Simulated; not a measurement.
A crystal relaxed with r2SCAN in a PAW code has space group P4_2/mnm (No. 136) and a = 4.667 Å, c = 9.263 Å.

| atom | site | x | y | z |
| --- | --- | --- | --- | --- |
| Xx | 2a | 0.0000 | 0.0000 | 0.0000 |
| Sb | 4e | 0.5000 | 0.5000 | 0.8323 |
| O | 8j | 0.6984 | 0.6984 | 0.6720 |
| O | 4f | 0.3101 | 0.3101 | 0.0000 |

With r2SCAN the gap is 2.12 eV and direct, at Γ. HSE06 gives a direct gap of 3.20 eV at Γ. PBE gives a direct gap of 1.49 eV at Γ. Meshes: r2SCAN 6×6×4, HSE06 4×4×2, PBE 6×6×4. r2SCAN's ε∞ is 3.7 along x and y, 4.0 along z.

Problem. Which element is Xx?
A. Ca
B. Mg
C. Hg
D. Sr

Solution. B. Xx is Mg: MgSb₂O₆ (P4_2/mnm) from a database structure. Around Mg lie 6 O at 2.05–2.06 Å; around Sb lie 6 O at 1.98–2.00 Å; around O lie 2 Sb at 1.98–1.99 Å and 1 Mg at 2.06 Å; around O lie 2 Sb at 2.00 Å and 1 Mg at 2.05 Å.

No spin polarisation and no zero-point or thermal motion.

No spin-orbit coupling is included; it can move band edges with weight on the heavy atoms by tenths of an eV.

The meshes of the hybrids are coarse, so their gaps aren't converged to the digits shown.

For a response run the program warns that the ground state's bands aren't all converged, so ε∞ carries an extra error.

Timing: 7 timed runs behind this (inputs of 18 atoms) needed 27 s to 1.9 min of wall time each (median 50 s), on one NVIDIA H100 GPU, with 4 threads of AMD EPYC 7R13 (Zen 3). Among them: PBE band structure, 27 s; r2SCAN single point, 34 s; PBE relaxation, 50 s; HSE06 single point, 1.9 min. This isn't a like-for-like benchmark. The hosts were shared, so the times are rough. The program was a development build.
